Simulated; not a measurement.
The system is MoSe2.

```
Mo Se
1.0
     3.28800    0.00000    0.00000
    -1.64400    2.84749    0.00000
     0.00000    0.00000   12.90000
Mo Se
2 4
Direct
  0.66667 0.33333 0.75000
  0.33333 0.66667 0.25000
  0.66667 0.33333 0.37500
  0.33333 0.66667 0.87500
  0.66667 0.33333 0.12500
  0.33333 0.66667 0.62500
```

| Quantity | Value |
| --- | --- |
| Program | unnamed code |
| Task | single point |
| Functional | PBE |
| Potentials or basis | built-in PAW |
| Cutoff | 420 eV (not typed: the program's choice for these potentials) |
| k mesh | 9 × 9 × 2 |
| Occupations | fermi-dirac, width 0.05 eV |
| Spin | no spin polarisation |

On this cell: pressure 8.0 GPa; largest force 1.102 eV/Å; band gap on the k mesh 0.89 eV, indirect (least direct gap 1.38 eV).

The same run follows on a disturbed copy (atoms moved at random, drawn with an rms of 0.05 Å):

```
CELL_PARAMETERS angstrom
3.28800 0.00000 0.00000
-1.64400 2.84749 0.00000
0.00000 0.00000 12.90000
ATOMIC_POSITIONS crystal
Mo 0.66369 0.32846 0.75144
Mo 0.34347 0.67658 0.25312
Se 0.65702 0.33153 0.37508
Se 0.34032 0.66087 0.87526
Se 0.65581 0.32242 0.12628
Se 0.34258 0.66218 0.62474
```

Problem. What changes?

Solution. The energy moves by +14.1 meV/atom; pressure 8.4 GPa; largest force 1.888 eV/Å; band gap on the k mesh 0.85 eV, indirect (least direct gap 1.35 eV).

Forces in eV/Å, atoms in the order of the input:
```
Mo   0.725 -0.023 -0.546
Mo  -0.799 -0.927 -0.959
Se   0.485  0.359  1.789
Se  -0.357  0.030  1.338
Se   0.321  0.564 -0.840
Se  -0.375 -0.002 -0.782
```

Stress tensor (GPa, compression positive):
```
 5.97 -0.98  0.35
-0.98  7.07 -0.39
 0.35 -0.39 12.28
```

Caveats: odd divisions of the mesh miss points on the zone boundary, where band edges often lie, so the gap on the mesh can be too wide; the cell's inner coordinates are idealised or old, which leaves forces on the atoms; this functional lacks dispersion, which binds the layers, so the pressure and a relaxed spacing across them are unreliable (some runs).

A k mesh can miss the band edges.

Time and hardware: of two timed runs behind this (PBE single point; inputs of 6 atoms), the shorter took 4 s of wall time and the longer 24 s, on 2 threads of Intel Xeon at 2.7 GHz. Launch command: `dft run input.yaml --threads 2 --pin off --max-ram 5120MiB --backend cpu --events-out ev --progress --plain --runs-dir out`. The hosts were shared with other jobs. The program was a development build.
